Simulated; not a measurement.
# Mg2Ge: band structure with r2SCAN

The system is Mg2Ge.

```xyz
3
Lattice="0.0000 3.1890 3.1890 3.1890 0.0000 3.1890 3.1890 3.1890 0.0000" Properties=species:S:1:pos:R:3 pbc="T T T"
Ge    0.0000    0.0000    0.0000
Mg    4.7835    4.7835    4.7835
Mg    1.5945    1.5945    1.5945
```

```yaml
Program: an electronic-structure code
Task: band structure
Functional: r2SCAN
Potentials_or_basis: built-in PAW
Cutoff: "500 eV (not typed: the program's choice for these potentials)"
k_mesh: 5 × 5 × 5
Occupations: fermi-dirac, width 0.05 eV
Spin: spin-orbit coupling, no magnetisation
Path: "[[\"G\", \"X\", \"W\", \"K\", \"G\", \"L\", \"U\", \"W\", \"L\", \"K\"], [\"U\", \"X\"]]"
Points_for_each_segment_of_the_path: 14
```

```yaml
Pressure: -0.4 GPa
Band_gap_on_the_k_mesh: 0.64 eV, indirect (least direct gap 1.57 eV)
Band_gap_along_the_path: 0.37 eV, indirect (least direct gap 1.57 eV)
```

Levels at the corners of the path, in eV from the valence-band top:
```tsv
point	band 32	band 33	band 34	band 35	band 36	band 37
Γ	0.00	0.00	0.00	1.57	1.57	3.09
X	-2.18	-2.11	-2.11	0.37	0.37	0.91
W	-3.77	-2.82	-2.82	3.04	3.04	4.16
K	-3.64	-1.80	-1.80	1.00	1.00	3.49
Γ	0.00	0.00	0.00	1.57	1.57	3.09
L	-0.88	-0.77	-0.77	1.47	1.47	3.03
U	-3.64	-1.80	-1.80	1.00	1.00	3.49
W	-3.77	-2.82	-2.82	3.04	3.04	4.16
L	-0.88	-0.77	-0.77	1.47	1.47	3.03
K	-3.64	-1.80	-1.80	1.00	1.00	3.49
U	-3.64	-1.80	-1.80	1.00	1.00	3.49
X	-2.18	-2.11	-2.11	0.37	0.37	0.91
```

It took 86 s on 2 threads of Arm Neoverse V1 (shared host), peak memory 0.84 GiB.

Caveat: the k mesh misses the band edges, so the gap on the mesh is wider than the one along the path; the PAW data sets come from PBE, with cores solved anew for the run's functional, which leaves a small shift of forces and pressure. r2SCAN opens gaps a little over a GGA but as a rule still falls short of measured ones.
